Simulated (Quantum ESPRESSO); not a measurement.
Input of a Quantum ESPRESSO 7.5 run:

Contents of pw.in:

```
&CONTROL
  calculation = 'vc-relax'
  prefix = 'pwscf'
  outdir = './tmp'
  pseudo_dir = './pseudo'
  tprnfor = .true.
  tstress = .true.
  disk_io = 'low'
  nstep = 40
  forc_conv_thr = 0.0004
  etot_conv_thr = 1d-05
/
&SYSTEM
  ibrav = 0
  nat = 2
  ntyp = 2
  ecutwfc = 88
  nbnd = 27
  occupations = 'smearing'
  smearing = 'fd'
  degauss = 0.00367493
/
&ELECTRONS
  conv_thr = 4d-10
  electron_maxstep = 120
  mixing_beta = 0.5
/
&IONS
  ion_dynamics = 'bfgs'
/
&CELL
  cell_dynamics = 'bfgs'
  press = 0
  press_conv_thr = 0.3
/
ATOMIC_SPECIES
In   114.8180 In.upf
Rh   102.9055 Rh.upf
CELL_PARAMETERS angstrom
   3.1960000000    0.0000000000    0.0000000000
   0.0000000000    3.1960000000    0.0000000000
   0.0000000000    0.0000000000    3.1960000000
ATOMIC_POSITIONS angstrom
In     1.5980000000    1.5980000000    1.5980000000
Rh     0.0000000000    0.0000000000    0.0000000000
K_POINTS automatic
8 8 8 0 0 0
```

Potentials or basis: PseudoDojo 0.4 SR PBEsol stringent.

Command:

```bash
$ OMP_NUM_THREADS=1 mpirun -n 2 pw.x -nk 2 -in pw.in > pw.out
```

Predict the relaxed cell.

a = 3.191 Å, b = 3.191 Å, c = 3.191 Å, α = 90.00°, β = 90.00°, γ = 90.00°.

What does it give for the space group after relaxing (to 0.05 Å)?

Pm-3m (No. 221).

Estimate the relaxed volume.

16.25 Å³/atom.

Estimate the band gap on the k mesh.

none (metal or under the smearing width).

Final structure:
```
In Rh
1.0
     3.19127    0.00000    0.00000
     0.00000    3.19127    0.00000
     0.00000    0.00000    3.19127
In Rh
1 1
Direct
  0.50000 0.50000 0.50000
  0.00000 0.00000 0.00000
```

Timing: the PBEsol cell relaxation behind this (2 atoms in its input) took 52 s (wall time) on 2 MPI ranks of Arm Neoverse V2. The host was shared, so the time is rough.
